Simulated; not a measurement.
BePd (Pm-3m), stationary points along a deformation path

Level of theory: DFT PBE, scalar-relativistic, plane waves, PAW. The runs took a 420 eV cutoff, a Γ-centred 18×18×18 mesh and Gaussian smearing (0.15 eV). No spin polarisation. Energies are free energies at this smearing, counted from the undisturbed cell; pressure is positive in compression.

Zero of the scan (as given, not relaxed at this level; it stands at 3.0 GPa, and it needn't be the usual structure):

```
Be Pd
1.0
     2.81300    0.00000    0.00000
     0.00000    2.81300    0.00000
     0.00000    0.00000    2.81300
Be Pd
1 1
Direct
  0.00000 0.00000 0.00000
  0.50000 0.50000 0.50000
```

At fixed volume and fractional coordinates, lengths along (0.000, 0.000, 1.000) are scaled against those across it; ρ is that ratio over its starting value. V = 11.130 Å³/atom. Δσ is the stress along the axis less the mean stress across it (compression positive).

| ρ | ΔE (meV/atom) | Δσ (GPa) | space group |
| --- | --- | --- | --- |
| 0.707 | 851.5 | 132.61 | P4/mmm |
| 0.850 | 130.9 | 43.06 | P4/mmm |
| 1.000 | 0.0 | 0.00 | Pm-3m |
| 1.200 | 66.0 | -19.96 | P4/mmm |
| 1.414 | 313.4 | -46.21 | P4/mmm |

Problem. How does the stress give the slope of the energy, and where is the energy stationary?

Solution. Along the path d ln(length) is 2/3 d ln ρ on the axis and −1/3 d ln ρ across it, so dE/d ln ρ = −(2/3) V Δσ: the energy falls with ρ where Δσ is positive. Δσ vanishes or changes sign at ρ = 1.000 (Pm-3m), a minimum at 0.0 meV/atom. Pairs of stationary points between two samples would go unseen, and could change a minimum read from distant neighbours into a maximum. At ρ = 1.000 the cell is cubic, where symmetry alone makes the stress isotropic and the slope zero.

In a metal these slopes depend on the k mesh and the smearing.

Run times: 5 of the runs behind this (PBE single point; inputs of 2 atoms) took 2.6 to 6.1 s of wall time each (median 4.6 s), on one thread (processor not recorded). Launch command: `dft run input.yaml --threads 1 --pin off --max-ram 1228MiB --backend cpu --events-out ev --progress --plain --runs-dir out`. The program was a development build.
